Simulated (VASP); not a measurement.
CuTe:

```
CELL_PARAMETERS angstrom
3.10000 0.00000 0.00000
0.00000 4.02000 0.00000
0.00000 0.00000 6.86000
ATOMIC_POSITIONS crystal
Cu 0.00000 0.50000 0.44900
Cu 0.50000 0.00000 0.55100
Te 0.00000 0.00000 0.22300
Te 0.50000 0.50000 0.77700
```

Base run:

- Program: VASP 6.6.1
- Functional: PBE
- Potentials or basis: VASP PAW PBE potentials, release 64 (Cu, Te)
- Cutoff: 520 eV
- k mesh: 6 × 5 × 3
- Occupations: gaussian, width 0.05 eV
- Spin: collinear spin, zero start
- Starting moments: [0.0, 0.0, 0.0, 0.0] μB
- Hubbard terms: Cu d U = 2 eV

Its results: band gap on the k mesh none (metal or under the smearing width); pressure 5.6 GPa; net moment 0.00 μB per cell; largest force 0.490 eV/Å.

**Question.** The run is repeated on the same cell with these changes: hubbard terms from Cu d U = 2 eV to Cu d U = 6 eV; further incar settings from ALGO = Normal; EDIFF = 1e-06; NBANDS = 29 to ALGO = Normal; EDIFF = 1e-07; NBANDS = 29. What comes out?

**Answer.** Band gap on the k mesh none (metal or under the smearing width); pressure 5.0 GPa; net moment 0.00 μB per cell; largest force 0.451 eV/Å.

Caveats: this functional lacks dispersion, which binds the layers, so the pressure and a relaxed spacing across them are unreliable; the U is typed as a test and isn't derived for this compound.

Of two timed runs behind this (PBE+U single point; inputs of 4 atoms), the shorter took 4.2 min of wall time and the longer 5.8 min, on one MPI rank of AMD EPYC 7571. Launch command: `mpirun -np 1 vasp_std > vasp.out`. The hosts were shared with other jobs.
